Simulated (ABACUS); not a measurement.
The system is GaSb.

```
Sb Ga
1.0
    -3.05900    0.00000    3.05900
     0.00000    3.05900    3.05900
    -3.05900    3.05900    0.00000
Sb Ga
1 1
Direct
  0.25000 0.25000 0.25000
  0.00000 0.00000 0.00000
```

Base run:

```yaml
Program: ABACUS 3.10.1
Functional: TPSS
Potentials_or_basis: SG15 ONCV 1.2 PBE
Cutoff: 1279 eV
Density_cutoff: 5116 eV
Basis: plane waves
k_mesh: 5 × 5 × 5
Occupations: fermi-dirac, width 0.05 eV
Spin: no spin polarisation
```

Its results: band gap on the k mesh 0.14 eV, direct; pressure 0.8 GPa.

Problem. The run is repeated on the same cell with these changes: functional from TPSS to MS2. What comes out?

Solution. Band gap on the k mesh 0.15 eV, direct; pressure 29.0 GPa.

Caveats: the potentials were made for another functional, which shifts forces and pressure; spin-orbit coupling is left out, which moves the levels of the heavy elements; an odd mesh through Γ misses points on the zone boundary, where band edges often lie; the pressure on the cell as given is tens of GPa (some runs).

Not every run made on this cell is shown here.

Wall-clock times with 2 atoms in the input: TPSS band structure, 36 s on 4 MPI ranks of Intel Xeon Platinum 8375C (Ice Lake); MS2 band structure, 49 s on 4 MPI ranks of Intel Xeon Platinum 8488C (Sapphire Rapids). The times give a sense of scale, and aren't a controlled comparison. The hosts were shared with other jobs.
